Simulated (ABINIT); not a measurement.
The system is CeO.

```
CELL_PARAMETERS angstrom
0.00000 2.48314 2.48314
2.48314 0.00000 2.48314
2.48314 2.48314 0.00000
ATOMIC_POSITIONS crystal
Ce 0.00000 0.00000 0.00000
O 0.50000 0.50000 0.50000
```

The cell comes from a database or a generator and needn't be the stable form of this composition.

| Quantity | Value |
| --- | --- |
| Program | ABINIT 10.8.3 (patched build) |
| Task | relaxation of cell and atoms |
| Functional | PBEsol |
| Potentials or basis | JTH PAW PBE v2.0 |
| Cutoff | 718 eV |
| k mesh | 7 × 7 × 7 |
| Occupations | fermi-dirac, width 0.05 eV |
| Spin | collinear spin, ferromagnetic start |
| Starting moments | [1.0, 0.0] μB |
| Hubbard terms | Ce f U = 5 eV, J = 0.9 eV |

At the start: pressure -3.5 GPa; volume 15.31 Å³/atom.

Q: How do energy, volume and symmetry change on relaxing?

A: Over 4 steps the energy falls by 3.6 meV/atom and the volume is 14.99 Å³/atom (-2.1 %); space group Fm-3m (No. 225, to 0.05 Å); moment 0.00 μB per cell.

Step by step:
```
step  energy change (eV)  largest force (eV/Å)  pressure (GPa)  volume (Å³)
   1              0.0000                0.0000           -3.52        30.62
   2             -0.0054                0.0000           -1.77        30.29
   3             -0.0072                0.0000            0.02        29.97
   4             -0.0072                0.0000            0.00        29.98
```

Final structure:
```yaml
crystal:
  lattice:
    - [0.00000, 2.46556, 2.46556]
    - [2.46556, 0.00000, 2.46556]
    - [2.46556, 2.46556, 0.00000]
  atoms:
    - { symbol: Ce, position: [0.00000, 0.00000, 0.00000] }
    - { symbol: O, position: [0.50000, 0.50000, 0.50000] }
```

Caveat: Libxc's GGAs can fail where the two spin gradients oppose each other; the magnetic or orbital state may not be the lowest; the PAW data sets were made with another functional, which shifts forces and pressure a little.

A run of the PBEsol+U cell relaxation behind this (2 atoms in its input) took 8.6 min on one thread of Arm Neoverse V1. The command was `abinit run.abi > log 2>&1`. The host was shared, so the time is rough.
